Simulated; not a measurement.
# NbTe: what symmetry allows forces and stress to be

```xyz
2
Lattice="3.7030 0.0000 0.0000 -1.8515 3.2069 0.0000 0.0000 0.0000 3.6942" Properties=species:S:1:pos:R:3 pbc="T T T"
Nb    0.3750    0.0000    1.8471
Te    1.8515    1.0690    0.0000
```

The calculation used an electronic-structure code, DFT PBEsol, scalar-relativistic, plane waves, PAW.

Cutoff 420 eV; k points 12×12×10 on the computed 2-atom cell (Γ-centred); Gaussian smearing, width 0.10 eV; no spin polarisation.

This distorted cell has space group Pm, with 2 operations.

Task: Without a calculation: in which directions can each atom feel a force?

Result: A force must be left unchanged by every operation that keeps its atom in place, so it lies in the space that those operations leave fixed. Atoms that the group maps onto each other feel forces of one size.
```csv
atom,site symmetry,operations at the site,equivalent to atom,allowed force (Cartesian)
Nb1,m,2,1,"in the plane normal to (0.00, 0.00, 1.00)"
Te2,m,2,2,"in the plane normal to (0.00, 0.00, 1.00)"
```

That leaves 4 independent force components of 6, tied by 2 conditions that the forces sum to zero, so 2 remain. A relaxation in this cell that keeps the symmetry moves the atoms in these directions alone.

Task: And the stress tensor?

Result: It must be invariant under the point group, which leaves 4 independent components: yz, xz vanish.

Task: Do the computed values obey this?

Result: Yes. Forces (eV/Å):
```
Nb1 -3.293 -0.836  0.000
Te2  3.293  0.836  0.000
```

Stress (GPa, compression positive, xx yy zz yz xz xy): -1.48 -1.64 5.84 0.00 0.00 8.74. The program imposes the same operations on density, forces and stress, so this confirms the analysis and is no independent test of the calculation.

The PBEsol single point behind this (2 atoms in its input) took 85 s of wall time on one thread (processor not recorded). Launch command: `dft run input.yaml --threads 1 --pin off --max-ram 1331MiB --backend cpu --events-out ev --progress --plain --runs-dir out`. The program was a development build.
